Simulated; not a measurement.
# Li: computed DOS

```
CELL_PARAMETERS angstrom
-1.75000 1.75000 1.75000
1.75000 -1.75000 1.75000
1.75000 1.75000 -1.75000
ATOMIC_POSITIONS crystal
Li 0.00000 0.00000 0.00000
```

The conventional cell has a = 3.500 Å, b = 3.500 Å, c = 3.500 Å, α = 90.00°, β = 90.00°, γ = 90.00°. Around Li (atom 1) lie 8 Li at 3.03 Å.

The cell is a measured one (Crystallography Open Database entry 9011628); the temperature and pressure of the measurement aren't taken into account, and nothing was relaxed.

These are results of DFT, LDA, all-electron LAPW, scalar-relativistic, not measurements.

Settings: a Γ-centred 13×13×13 k mesh, Fermi–Dirac smearing of 0.05 eV, basis error target 0.25 meV/atom, no spin polarisation.

States per eV and cell, averaged over 0.4 eV, from -3.4 to 3.6 eV, with energies (bin centres) from the Fermi level; empty bins are left out. 

| E (eV) | total |
| --- | --- |
| -3.3 | 0.08 |
| -2.9 | 0.17 |
| -2.5 | 0.22 |
| -2.1 | 0.26 |
| -1.7 | 0.30 |
| -1.3 | 0.34 |
| -0.9 | 0.38 |
| -0.5 | 0.42 |
| -0.1 | 0.50 |
| 0.3 | 0.61 |
| 0.7 | 0.51 |
| 1.1 | 0.42 |
| 1.5 | 0.32 |
| 1.9 | 0.20 |
| 2.3 | 0.12 |
| 2.7 | 0.13 |
| 3.1 | 0.48 |
| 3.5 | 0.74 |

The run behind this needed 1.9 s (wall time) on one thread of Arm Neoverse V1, with a peak memory of 0.19 GiB. The command was `dft run input.yaml --threads 1 --pin off --max-ram 3072MiB --backend cpu --events-out ev --progress --plain --runs-dir out`. The host was shared, so the time is rough. The program was a development build.
